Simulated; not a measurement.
## TaRu: moving Ru off its site

TaRu, P4/mmm, a = 3.053 Å, c = 3.389 Å (as given, not relaxed at this level: -5.2 GPa). The structure is a COD entry; whether it is the stable form wasn't checked. The program: PBEsol, PAW, 420 eV, Γ-centred 16×16×14 mesh on 2 atoms, Gaussian smearing 0.15 eV; no spin polarisation.

```
CELL_PARAMETERS angstrom
3.05300 0.00000 0.00000
0.00000 3.05300 0.00000
0.00000 0.00000 3.38900
ATOMIC_POSITIONS crystal
Ta 0.50000 0.50000 0.50000
Ru 0.00000 0.00000 0.00000
```

Atom 2 (Ru) moves by x along the unit vector (-0.556, -0.556, -0.617), with its periodic images; all else is held. y is the free energy of the cell over the start, F the force along the path summed over the moved atoms. Symmetry makes y even in x.

| x (Å) | y (meV) | F (eV/Å) |
| --- | --- | --- |
| -0.5000 | ? | ? |
| -0.2500 | 165.3 | 1.43 |
| 0.0000 | 0.0 | 0.00 |
| 0.0625 | 9.4 | -0.30 |
| 0.1250 | 38.5 | -0.63 |
| 0.1875 | 89.4 | -1.00 |
| 0.3125 | 270.4 | -1.95 |
| 0.3750 | 411.5 | -2.59 |
| 0.4375 | 598.4 | -3.43 |

Problem. Fit y = c2 x² + c4 x⁴ to the energies of the other rows, give the force constant, and predict energy and force of the missing row.

Solution. Least squares on the rows shown. y = 2399.8 x² + 3785.1 x⁴. The force constant is 2 c2 = 4.80 eV/Å², for the cell as given, at -5.2 GPa (for all images moving together, not for a lone atom). The force −dy/dx at the missing row is 4.29 eV/Å (computed 4.51). At x = -0.5000 the fit asked for gives 836.5 meV. The run gave 844.9 meV, so the fit is 8.4 meV too low, a small miss on the scale of the series.

Spin–orbit coupling is left out, which can shift energies with elements as heavy as these.

The energy rises in every row as Ru leaves its site, and the force always points back, so the site is a minimum along this line. The path runs along the body diagonal towards a Ta neighbour. Because all Ru atoms move together, Ru–Ru and Ta–Ta distances stay fixed and the cost comes from the changing Ta–Ru contacts. Inversion symmetry cancels the odd terms, while the positive quartic term shows the well stiffening, most likely because short-range repulsion at the shortened contact grows faster than bonding weakens at the lengthened one. The same steepness probably explains why the fit falls short in both energy and force at the missing row, where higher even terms begin to count. The underlying stiffness fits the strong d–d bonding expected when a group 5 and a group 8 metal together fill the d band to about half. The scan tests only a rigid shift of one sublattice against the other, so it doesn't exclude a distortion that enlarges the cell or shears the lattice, as in the martensitic transformations known for this alloy.

Run times: 9 of the runs behind this (PBEsol single point; inputs of 2 atoms) needed 11 to 53 s of wall time each (median 38 s), on one thread of Arm Neoverse V2. Launch command: `dft run input.yaml --threads 1 --pin off --max-ram 2560MiB --backend cpu --events-out ev --progress --plain --runs-dir out`. The hosts were shared, so the times are rough. The program was a development build.
